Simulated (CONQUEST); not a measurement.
A run of CONQUEST 1.3 is set up as follows.

Conquest_input

```
IO.Title SrNbO3
IO.Coordinates coords.dat
IO.FractionalAtomicCoords T
IO.Iprint 2
IO.Iprint_init 1
General.NumberOfSpecies 3
General.PseudopotentialType hamann
General.FunctionalType 1
General.DifferentFunctional T
AtomMove.TypeOfRun cg
Grid.GridCutoff 100
DM.SolutionMethod diagon
Diag.MPMesh T
Diag.GammaCentred T
Diag.MPMeshX 7
Diag.MPMeshY 7
Diag.MPMeshZ 7
Diag.kT 0.00036749
minE.SCTolerance 1e-6
Diag.SmearingType 1
Diag.MPOrder 1
SC.MaxIters 100
IO.AtomChargeOutput T
SC.LateStageReset 2
General.PartitionMethod Hilbert
AtomMove.NumSteps 25
AtomMove.WriteExtXYZ T
AtomMove.OutputFreq 1
AtomMove.WriteXSF F
AtomMove.MaxForceTol 1e-3
AtomMove.OptCell T
AtomMove.OptCellMethod 1
AtomMove.StressTolerance 0.2
AtomMove.CGLineMin safe
AtomMove.TargetPressure 20
%block ChemicalSpeciesLabel
1 92.910 Nb
2 87.620 Sr
3 16.000 O
%endblock
```

coords.dat

```
    7.6905990529     0.0000000000     0.0000000000
    0.0000000000     7.6905990529     0.0000000000
    0.0000000000     0.0000000000     7.6905990529
5
  0.9891850000   0.9877800000   0.0018260000 1 T T T
  0.5043580000   0.4759860000   0.5084580000 2 T T T
  0.0027570000   0.9664280000   0.5034450000 3 T T T
  0.5019670000   0.0048880000   0.0008830000 3 T T T
  0.9960300000   0.4915510000   0.9948840000 3 T T T
```

Potentials or basis: PseudoDojo NC LDA, DZ, grid cutoff 100 Ha.

Run with:

```bash
$ Conquest
```

(1) What does it give for the relaxed cell?

(2) What does it give for the space group after relaxing (to 0.05 Å)?

Answers

(1) a = 3.914 Å, b = 3.914 Å, c = 3.909 Å, α = 90.00°, β = 90.00°, γ = 90.00°.

(2) P1 (No. 1).

Caveat: the atomic basis is small; only the three edges of the box relax, at fixed fractional positions; an odd number of electrons without spin polarisation forces a metal; a magnetic or distorted state may lie lower.

Cost: the LDA-PZ cell relaxation behind this took 9.9 min (wall time) on one thread of Intel Xeon Platinum 8375C (Ice Lake). The host was shared with other jobs.
